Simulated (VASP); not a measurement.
# RbCl (Pm-3m) in VASP: settings compared

The runs below take RbCl through single point, electron localisation function, with PBE, rev-vdW-DF2.

Everything below comes from runs of VASP 6.6.1. Logs are shortened: lines on timing, memory, paths and dates and some standing lists are left out, and cuts for length are marked.

## Step 1: The structure

The structure is cubic, space group Pm-3m (No. 221). Conventional cell: a = 3.936 Å, b = 3.936 Å, c = 3.936 Å, α = 90.00°, β = 90.00°, γ = 90.00°. Around Rb (site symmetry m-3m) lie 8 Cl at 3.41 Å. Cl (site symmetry m-3m) has 8 Rb at 3.41 Å as nearest neighbours.

Measurements of this composition are mostly on another form, of space group No. 225.

## Step 2: Single point, PBE

The input, INCAR:

```
ALGO = Normal
EDIFF = 1E-6
ENCUT = 550
GGA = PE
ISIF = 2
ISMEAR = 0
LASPH = T
LCHARG = T
LELF = T
LREAL = F
LVHAR = T
LWAVE = F
NBANDS = 15
NELM = 80
PREC = Accurate
SIGMA = 0.05
```

The input, KPOINTS:

```
k-points
0
Gamma
  7 7 7
```

The input, POSCAR:

```
RbCl
1.0
    3.9359705100      0.0000000000      0.0000000000
    0.0000000000      3.9359705100      0.0000000000
    0.0000000000      0.0000000000      3.9359705100
Rb Cl
1 1
Cartesian
    0.0000000000      0.0000000000      0.0000000000
    1.9679852550      1.9679852550      1.9679852550
```

Potentials or basis: VASP PAW PBE potentials, release 64 (Rb_sv_GW, Cl_GW).

Started as:

```bash
$ cat potpaw_PBE.64/Rb_sv_GW/POTCAR potpaw_PBE.64/Cl_GW/POTCAR > POTCAR
$ mpirun -np 1 vasp_std > vasp.out
```

OUTCAR:

```text
EDIFF = 1E-6
   ENCUT = 550
   GGA = PE
   ISIF = 2
   ISMEAR = 0
   LASPH = T
   LREAL = F
   NELM = 80
   PREC = Accurate

 ion  position               nearest neighbor table
   1  0.000  0.000  0.000-
   2  0.500  0.500  0.500-

  LATTYP: Found a simple cubic cell.
 ALAT       =     3.9359705100

  Lattice vectors:

 A1 = (   3.9359705100,   0.0000000000,   0.0000000000)
 A2 = (   0.0000000000,   3.9359705100,   0.0000000000)
 A3 = (   0.0000000000,   0.0000000000,   3.9359705100)

Analysis of symmetry for initial positions (statically):
=====================================================================
 Subroutine PRICEL returns:
 Original cell was already a primitive cell.

 Routine SETGRP: Setting up the symmetry group for a
 simple cubic supercell.

 Subroutine GETGRP returns: Found 48 space group operations
 (whereof 48 operations were pure point group operations)
 out of a pool of 48 trial point group operations.

The static configuration has the point symmetry O_h .

Analysis of symmetry for dynamics (positions and initial velocities):
=====================================================================
 Subroutine PRICEL returns:
 Original cell was already a primitive cell.

 Routine SETGRP: Setting up the symmetry group for a
 simple cubic supercell.

 Subroutine GETGRP returns: Found 48 space group operations
 (whereof 48 operations were pure point group operations)
 out of a pool of 48 trial point group operations.

The dynamic configuration has the point symmetry O_h .

 Subroutine INISYM returns: Found 48 space group operations
 (whereof 48 operations are pure point group operations),
 and found     1 'primitive' translations

----------------------------------------------------------------------------------------

                                     Primitive cell

  volume of cell :      60.9755

  direct lattice vectors                    reciprocal lattice vectors
     3.935970510  0.000000000  0.000000000     0.254066944  0.000000000  0.000000000
     0.000000000  3.935970510  0.000000000     0.000000000  0.254066944  0.000000000
     0.000000000  0.000000000  3.935970510     0.000000000  0.000000000  0.254066944

  length of vectors
     3.935970510  3.935970510  3.935970510     0.254066944  0.254066944  0.254066944

  position of ions in fractional coordinates (direct lattice)
     0.000000000  0.000000000  0.000000000
     0.500000000  0.500000000  0.500000000

  ion indices of the primitive-cell ions
   primitive index   ion index
                 1           1
                 2           2

----------------------------------------------------------------------------------------

 KPOINTS: k-points

Automatic generation of k-mesh.
 Grid dimensions read from file:
 generate k-points for:    7    7    7

 Generating k-lattice:

  Cartesian coordinates                     Fractional coordinates (reciprocal lattice)
     0.036295278  0.000000000  0.000000000     0.142857143  0.000000000  0.000000000
     0.000000000  0.036295278  0.000000000     0.000000000  0.142857143  0.000000000
     0.000000000  0.000000000  0.036295278     0.000000000  0.000000000  0.142857143

  Length of vectors
     0.036295278  0.036295278  0.036295278

  Shift w.r.t. Gamma in fractional coordinates (k-lattice)
     0.000000000  0.000000000  0.000000000

 Subroutine IBZKPT returns following result:
 ===========================================

 Found     20 irreducible k-points:

 Following reciprocal coordinates:
            Coordinates               Weight
  0.000000  0.000000  0.000000      1.000000
  0.142857  0.000000  0.000000      6.000000
  0.285714  0.000000  0.000000      6.000000
  0.428571  0.000000  0.000000      6.000000
  0.142857  0.142857  0.000000     12.000000
  0.285714  0.142857  0.000000     24.000000
[... 12 lines left out ...]
  0.428571  0.428571  0.285714     24.000000
  0.428571  0.428571  0.428571      8.000000
   k-points           NKPTS =     20   k-points in BZ     NKDIM =     20   number of bands    NBANDS=     15
   number of dos      NEDOS =    301   number of ions     NIONS =      2
   total plane-waves  NPLWV =  27000
   dimension x,y,z NGX =    30 NGY =   30 NGZ =   30
   dimension x,y,z NGXF=    60 NGYF=   60 NGZF=   60
   ions per type =               1   1
   NGX,Y,Z   is equivalent  to a cutoff of  12.67, 12.67, 12.67 a.u.
   NGXF,Y,Z  is equivalent  to a cutoff of  25.34, 25.34, 25.34 a.u.
 SYSTEM =  unknown system
   PREC   = accura    normal or accurate (medium, high low for compatibility)
   ISTART =      0    job   : 0-new  1-cont  2-samecut
   ICHARG =      2    charge: 1-file 2-atom 10-const
   ISPIN  =      1    spin polarized calculation?
   LNONCOLLINEAR =      F non collinear calculations
   LSORBIT =      F    spin-orbit coupling
   LASPH  =      T    aspherical Exc in radial PAW
   ENCUT  =  550.0 eV  40.42 Ry    6.36 a.u.   7.53  7.53  7.53*2*pi/ulx,y,z
   NELM   =     80;   NELMIN=  2; NELMDL= -5     # of ELM steps
   EDIFF  = 0.1E-05   stopping-criterion for ELM
   LREAL  =      F    real-space projection
   EDIFFG = 0.1E-04   stopping-criterion for IOM
   NSW    =      0    number of steps for IOM
   IBRION =     -1    ionic relax: 0-MD 1-quasi-New 2-CG
   NFREE  =      0    steps in history (QN), initial steepest desc. (CG)
   ISIF   =      2    stress and relaxation
   ISYM   =      2    0-nonsym 1-usesym 2-fastsym
   POTIM  = 0.5000    time-step for ionic-motion
   TEBEG  =    0.0;   TEEND  =   0.0 temperature during run
   PSTRESS=    0.0 pullay stress
   NELECT =      16.0000    total number of electrons
   NUPDOWN=      -1.0000    fix difference up-down
   EMIN   =  10.00;   EMAX   =-10.00  energy-range for DOS
   EFERMI =   0.00;   METHOD = LEGACY
   ISMEAR =     0;   SIGMA  =   0.05  broadening in eV -4-tet -1-fermi 0-gaus
   EFERMI_NEDOS =   21; number of points for ismear=-14 and -15
   IALGO  =     38    algorithm
   IMIX   =      4    mixing-type and parameters
     AMIX     =   0.40;   BMIX     =  1.00
     AMIX_MAG =   1.60;   BMIX_MAG =  1.00
  volume/ion in A,a.u.               =      30.49       205.74
  Fermi-wavevector in a.u.,A,eV,Ry     =   1.048085  1.980593 14.945745  1.098481
  Thomas-Fermi vector in A             =   2.182992
   LORBIT       =      0    0 simple, 1 ext, 2 COOP (PROOUT), +10 PAW based schemes
   GGA     = PE    functional components
   LHFCALC =     F    Hartree Fock is set to
   AEXX    =    0.0000 exact exchange contribution
   IVDW    =     0    specifies the selected vdW correction
   LEPSILON=     F    determine dielectric tensor
   LRPA    =     F    only Hartree local field effects (RPA)
 non-spin polarized calculation
 Gauss-broadening in eV      SIGMA  =   0.05
  energy-cutoff  :      550.00
  volume of cell :       60.98
 maximum number of plane-waves:      1806
 NGX is ok and might be reduce to    30
   NGX = 15   NGY = 15   NGZ = 15

 number of electron      15.9999997 magnetization

 Free energy of the ion-electron system (eV)
  ---------------------------------------------------
  ext. energy  EPLUGINS =         0.00000000
  ---------------------------------------------------
  free energy    TOTEN  =        -8.78958530 eV

  energy without entropy =       -8.78958530  energy(sigma->0) =       -8.78958530

 E-fermi :   0.1942     XC(G=0):  -8.1643

 val. band max:       -0.0667172928   @ k =   0.4286   0.4286   0.0000
 cond. band min:       4.9215573497   @ k =   0.0000   0.0000   0.0000
 fundamental gap:      4.9882746425
 Fermi energy:         0.1941938638

 k-point     1 :       0.0000    0.0000    0.0000
  band No.  band energies     occupation
      1     -24.6034      2.00000
      2     -12.4380      2.00000
      3      -8.5164      2.00000
      4      -8.5164      2.00000
      5      -8.5164      2.00000
      6      -0.1386      2.00000
      7      -0.1386      2.00000
      8      -0.1386      2.00000
      9       4.9216      0.00000
     10       6.1913      0.00000
     11       6.1913      0.00000
     12      10.9081      0.00000
     13      10.9081      0.00000
     14      10.9081      0.00000
     15      13.7655      0.00000

 k-point     2 :       0.1429    0.0000    0.0000
  band No.  band energies     occupation
      1     -24.5968      2.00000
      2     -12.4415      2.00000
      3      -8.5621      2.00000
      4      -8.5035      2.00000
      5      -8.5035      2.00000
      6      -0.4705      2.00000
      7      -0.1581      2.00000
      8      -0.1581      2.00000
      9       5.4114      0.00000
     10       6.3546      0.00000
     11       6.6381      0.00000
     12      10.7804      0.00000
     13      10.7804      0.00000
     14      11.0377      0.00000
     15      12.7551      0.00000

 k-point     3 :       0.2857    0.0000    0.0000
  band No.  band energies     occupation
      1     -24.5817      2.00000
      2     -12.4516      2.00000
      3      -8.6547      2.00000
      4      -8.4742      2.00000
      5      -8.4742      2.00000
      6      -1.0873      2.00000
      7      -0.2036      2.00000
      8      -0.2036      2.00000
      9       6.5438      0.00000
     10       6.8172      0.00000
     11       7.6650      0.00000
     12      10.6146      0.00000
     13      10.6146      0.00000
     14      11.1529      0.00000
     15      11.3875      0.00000
[... 271 lines left out ...]
 k-point    19 :       0.4286    0.4286    0.2857
  band No.  band energies     occupation
      1     -24.5197      2.00000
      2     -12.1923      2.00000
      3      -8.8679      2.00000
      4      -8.8611      2.00000
      5      -8.6824      2.00000
      6      -1.0859      2.00000
      7      -1.0743      2.00000
      8      -0.8063      2.00000
      9       7.8871      0.00000
     10       8.4495      0.00000
     11       8.9610      0.00000
     12       9.1863      0.00000
     13      10.3601      0.00000
     14      10.4886      0.00000
     15      13.4282      0.00000

 k-point    20 :       0.4286    0.4286    0.4286
  band No.  band energies     occupation
      1     -24.5092      2.00000
      2     -12.1488      2.00000
      3      -8.8351      2.00000
      4      -8.8260      2.00000
      5      -8.8260      2.00000
      6      -1.1982      2.00000
      7      -1.1982      2.00000
      8      -1.1321      2.00000
      9       8.7905      0.00000
     10       9.2771      0.00000
     11       9.2771      0.00000
     12       9.8452      0.00000
     13       9.8739      0.00000
     14       9.8739      0.00000
     15      13.4532      0.00000

------------------------ aborting loop because EDIFF is reached ----------------------------------------

  FORCE on cell =-STRESS in cart. coord.  units (eV):
  Direction    XX          YY          ZZ          XY          YZ          ZX
  --------------------------------------------------------------------------------------
  -------------------------------------------------------------------------------------
  Total        0.3399817      0.3399817      0.3399817      0.0000000     -0.0000000     -0.0000000
  in kB        8.9332741      8.9332741      8.9332741      0.0000000     -0.0000000     -0.0000000
  external PRESSURE =       8.9332741 kB  Pullay stress =       0.0000000 kB

 VOLUME and BASIS-vectors are now :
 -----------------------------------------------------------------------------
  energy-cutoff  :      550.00
  volume of cell :       60.98
      direct lattice vectors                 reciprocal lattice vectors
     3.935970510  0.000000000  0.000000000     0.254066944  0.000000000  0.000000000
     0.000000000  3.935970510  0.000000000     0.000000000  0.254066944  0.000000000
     0.000000000  0.000000000  3.935970510     0.000000000  0.000000000  0.254066944

 POSITION                                       TOTAL-FORCE (eV/Angst)
 -----------------------------------------------------------------------------------
      0.00000      0.00000      0.00000         0.000000      0.000000      0.000000
      1.96799      1.96799      1.96799         0.000000      0.000000      0.000000
 -----------------------------------------------------------------------------------
    total drift:                                0.000000      0.000000     -0.000000

  FREE ENERGIE OF THE ION-ELECTRON SYSTEM (eV)
  ---------------------------------------------------
  free  energy   TOTEN  =        -8.7895853011 eV

  energy  without entropy=       -8.7895853011  energy(sigma->0) =       -8.78958530
```

It took 24 s on 1 thread of Intel Xeon Platinum 8488C (Sapphire Rapids), shared host; peak memory 0.18 GiB.

Results:

| Quantity | Value |
| --- | --- |
| Free energy | -8.7896 eV |
| Pressure | 0.9 GPa |
| Band gap on the k mesh | 4.99 eV, indirect (least direct gap 5.06 eV) |

Levels at points of the mesh, in eV from the valence-band top:
```csv
k point,band 5,band 6,band 7,band 8,band 9,band 10,band 11,band 12
"(0.00, 0.00, 0.00)",-8.45,-0.07,-0.07,-0.07,4.99,6.26,6.26,10.97
```

Caveat: an odd mesh through Γ misses points on the zone boundary, where band edges often lie.

## Step 3: Single point, PBE

The input, run.py:

```python
from ase import Atoms
from ase.calculators.vasp import Vasp
from ase.dft.bandgap import bandgap

atoms = Atoms(
    ['Rb', 'Cl'],
    cell=[[3.93597051, 0.0, 0.0], [0.0, 3.93597051, 0.0], [0.0, 0.0, 3.93597051]],
    scaled_positions=[[0.0, 0.0, 0.0], [0.5, 0.5, 0.5]],
    pbc=True,
)
calc = Vasp(
    directory='calc',
    xc='pbe',
    pp='PBE',
    setups='gw',
    prec='Accurate',
    encut=550,
    ediff=1e-06,
    ismear=0,
    sigma=0.05,
    lreal=False,
    lasph=True,
    nelm=100,
    algo='Fast',
    isif=2,
    lwave=False,
    lcharg=False,
    kpts=[7, 7, 7],
    gamma=True,
)
atoms.calc = calc

print('energy (eV):', atoms.get_potential_energy())
print('free energy (eV):', atoms.get_potential_energy(force_consistent=True))
print('forces (eV/A):')
print(atoms.get_forces())
print('stress (eV/A^3, Voigt):', atoms.get_stress())
print('Fermi level (eV):', calc.get_fermi_level())
gap, top, bottom = bandgap(calc)
print('band gap (eV):', gap, 'from (spin, k, band)', top, 'to', bottom)
```

Potentials or basis: VASP PAW PBE potentials, release 64 (Rb_sv_GW, Cl_GW).

Started as:

```bash
$ python run.py
```

Run time: 23 s. Hardware: 1 thread of Intel Xeon Platinum 8488C (Sapphire Rapids), shared host; peak memory 0.17 GiB.

Results (log left out):

```yaml
Free_energy: -8.7896 eV
Pressure: 0.9 GPa
Band_gap_on_the_k_mesh: 4.99 eV, indirect (least direct gap 5.06 eV)
```

Levels at points of the mesh, in eV from the valence-band top:
| k point | band 5 | band 6 | band 7 | band 8 | band 9 | band 10 | band 11 | band 12 |
| --- | --- | --- | --- | --- | --- | --- | --- | --- |
| (0.00, 0.00, 0.00) | -8.45 | -0.07 | -0.07 | -0.07 | 4.99 | 6.26 | 6.26 | 10.98 |

Caveat: an odd mesh through Γ misses points on the zone boundary, where band edges often lie.

## Step 4: Electron localisation function, rev-vdW-DF2 (volume scaled by 1.15)

The input, INCAR:

```
SYSTEM = RbCl
  PREC = Accurate
  ENCUT = 600
  EDIFF = 1E-6
  ISMEAR = 0
  SIGMA = 0.01
  LREAL = .False.
  LASPH = .True.
  NELM = 60
  ALGO = Normal
  ISIF = 2
  LWAVE = .False.
  LCHARG = .True.
  GGA = MK
  LUSE_VDW = .True.
  AGGAC = 0.0
  PARAM1 = 0.1234
  PARAM2 = 0.711357
  ZAB_VDW = -1.8867
  LELF = .True.
```

The input, KPOINTS:

```
Automatic mesh
0
Gamma
  7 7 7
  0 0 0
```

The input, POSCAR:

```
RbCl
1.0
    4.1236751849      0.0000000000      0.0000000000
    0.0000000000      4.1236751849      0.0000000000
    0.0000000000      0.0000000000      4.1236751849
Rb Cl
1 1
Cartesian
    0.0000000000      0.0000000000      0.0000000000
    2.0618375924      2.0618375924      2.0618375924
```

Started as:

```bash
$ cat potpaw_PBE.64/Rb_sv_GW/POTCAR potpaw_PBE.64/Cl_GW/POTCAR > POTCAR
$ mpirun -np 1 vasp_std > vasp.out
```

It took 2.9 min on 1 thread of Intel Xeon Platinum 8488C (Sapphire Rapids), shared host; peak memory 0.46 GiB.

The run converged. Its results:

- Free energy: -5.5694 eV
- Pressure: -2.3 GPa
- Band gap on the k mesh: 4.27 eV, indirect (least direct gap 4.36 eV)

Levels at points of the mesh, in eV from the valence-band top:
```
           k point  band 6  band 7  band 8  band 9  band 10  band 11
(0.00, 0.00, 0.00)   -0.08   -0.08   -0.08    4.27     6.20     6.20
```

Caveat: the PAW data sets were made with another functional, which shifts forces and pressure a little; an odd mesh through Γ misses points on the zone boundary, where band edges often lie.

## Step 5: The reference run

An earlier run on the cell as given: functional PBE; potentials or basis VASP PAW PBE potentials, release 64 (Rb_sv, Cl); cutoff 520 eV; k mesh 7 × 7 × 7; occupations fermi-dirac, width 0.05 eV; no spin polarisation.

- Pressure: 0.9 GPa
- Band gap on the k mesh: 4.99 eV, indirect (least direct gap 5.06 eV)

## Step 6: Overview

```tsv
task	level	potentials or basis	cell	cutoff (eV)	smearing	gap on the mesh (eV)	pressure (GPa)
single point	PBE	VASP PAW PBE potentials, release 64 (Rb_sv_GW, Cl_GW)	as given	550	gaussian 0.05 eV	4.99	0.9
electron localisation function	rev-vdW-DF2	VASP PAW PBE potentials, release 64 (Rb_sv_GW, Cl_GW)	volume scaled by 1.15	600	gaussian 0.01 eV	4.27	-2.3
single point	PBE	VASP PAW PBE potentials, release 64 (Rb_sv, Cl)	as given	520	fermi-dirac 0.05 eV	4.99	0.9
```

Alike in all rows: no spin polarisation; k mesh 7 × 7 × 7.

Caveats: an odd mesh through Γ misses points on the zone boundary, where band edges often lie; the PAW data sets were made with another functional, which shifts forces and pressure a little (some runs).

Absolute energies hang on the potentials; compare differences alone.
